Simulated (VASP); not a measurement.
Input of a VASP 6.6.1 run:

Contents of INCAR:

```
  PREC = Accurate
  ENCUT = 520
  EDIFF = 1E-6
  ISMEAR = 0
  SIGMA = 0.02
  LREAL = False
  LASPH = True
  NELM = 60
  ALGO = Normal
  ISIF = 2
  LWAVE = False
  LCHARG = False
  GGA = PE
  NBANDS = 14
```

Contents of KPOINTS:

```
regular mesh
0
Gamma
  10 10 10
```

The input POSCAR:

```
TaC
3.1438
    0.000000000000      0.707106050003      0.707106050003
    0.707106050003      0.000000000000      0.707106050003
    0.707106050003      0.707106050003      0.000000000000
Ta C
1 1
Direct
    0.0000000000      0.0000000000      0.0000000000
    0.5000000000      0.5000000000      0.5000000000
```

Potentials or basis: VASP PAW PBE potentials, release 64 (Ta_pv, C).

The run is started by

```sh
$ cat potpaw_PBE.64/Ta_pv/POTCAR potpaw_PBE.64/C/POTCAR > POTCAR
$ mpirun -np 1 vasp_std > vasp.out
```

Problem. Predict the band gap on the k mesh.

Solution. None (metal or under the smearing width).

Problem. Estimate the pressure.

Solution. 7.3 GPa.

Spin-orbit coupling is left out, which matters for the levels of Ta.

Time and hardware: the PBE single point behind this (2 atoms in its input) took 5.2 s (wall time) on one MPI rank of Intel Xeon 6975P-C (Granite Rapids). The host was shared, so the time is rough.
